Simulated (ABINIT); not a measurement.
SnSe: equation of state with LDA

Crystal: SnSe.

```xyz
2
Lattice="0.0000 3.0100 3.0100 3.0100 0.0000 3.0100 3.0100 3.0100 0.0000" Properties=species:S:1:pos:R:3 pbc="T T T"
Sn    0.0000    0.0000    0.0000
Se    3.0100    3.0100    3.0100
```

Measurements of this composition are mostly on another form, of space group No. 62.

```yaml
Program: ABINIT 10.8.3 (patched build)
Task: equation of state
Functional: LDA
Potentials_or_basis: HGH LDA
Cutoff: 544 eV
k_mesh: 8 × 8 × 8
Occupations: fermi-dirac, width 0.05 eV
Spin: no spin polarisation
```

```yaml
Equilibrium_volume: "25.48 Å³/atom (rough: see the caveat)"
Bulk_modulus: 58 GPa (rough)
```

Energy against volume, from the lowest point:
| volume (Å³/atom) | energy (meV/atom) |
| --- | --- |
| 25.635 | 0.00 |
| 26.180 | 3.22 |
| 26.725 | 10.01 |
| 27.271 | 20.11 |
| 27.816 | 33.31 |
| 28.362 | 49.02 |
| 28.907 | 67.11 |

Wall time 64 s on 1 thread of Arm Neoverse V1, with other jobs on the host, peak memory 0.14 GiB.

Caveat: the cutoff is too short for stress, so the log's stress isn't used; pressures at fixed basis lie under the slope of the energies; the minimum lies near or beyond the end of the volumes run; HGH potentials are hard and often keep d shells in the core, so these values are rough.
